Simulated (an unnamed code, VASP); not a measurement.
Ga2AsP in VASP and in the unnamed code

```xyz
4
Lattice="1.9651 1.1346 6.4173 -1.9651 1.1346 6.4173 0.0000 -2.2691 6.4173" Properties=species:S:1:pos:R:3 pbc="T T T"
As    0.0000    0.0000   16.8466
Ga    0.0000    0.0000    9.5779
Ga    0.0000    0.0000    0.0471
P     0.0000    0.0000    7.2190
```

The cell comes from a database or a generator and needn't be the stable form of this composition.

Alike in both runs: task single point; functional PBE; k mesh 8 × 8 × 8; occupations fermi-dirac, width 0.05 eV; no spin polarisation.

|  | VASP | unnamed code |
| --- | --- | --- |
| version | VASP 6.6.1 | unnamed code |
| potentials or method | VASP PAW PBE potentials, release 64 (As, Ga_d, P) | unnamed-code PAW |
| plane-wave cutoff (eV) | 520 | 420 |
| valence electrons in the cell | 36 | 46 |

```tsv
	VASP	unnamed code	unnamed code less VASP
gap on the k mesh at the Fermi level (eV)	0.99	1.00	+0.004
least direct gap on the mesh (eV)	0.99	1.00	+0.004
pressure (GPa)	2.7	2.7	-0.09
rms of the force components (eV/Å)	0.025	0.020	-0.0048
```

Atom by atom the forces differ by 0.007 eV/Å (rms over components). The functional is the same, so the differences come from potentials, cutoffs and numerics. The two sets of potentials don't hold the same shells in valence.

A k mesh can miss the band edges. A hybrid or GW would open this gap; PBE tends to underestimate it.

Run times:

|  | VASP | unnamed code |
| --- | --- | --- |
| wall time | not given | 8 s |
| run on | 1 core | 2 threads |
| processor | Intel Xeon Platinum 8488C (Sapphire Rapids) | Arm Neoverse V2 |
| launch command | `mpirun -np 1 vasp_std > vasp.out` | `dft run input.yaml --threads 2 --pin off --max-ram 5120MiB --backend cpu --events-out ev --progress --plain --runs-dir out` |

Each time is that of a single run on a shared host, so it is rough. A time includes anything else that the run computed. The unnamed code was a development build.
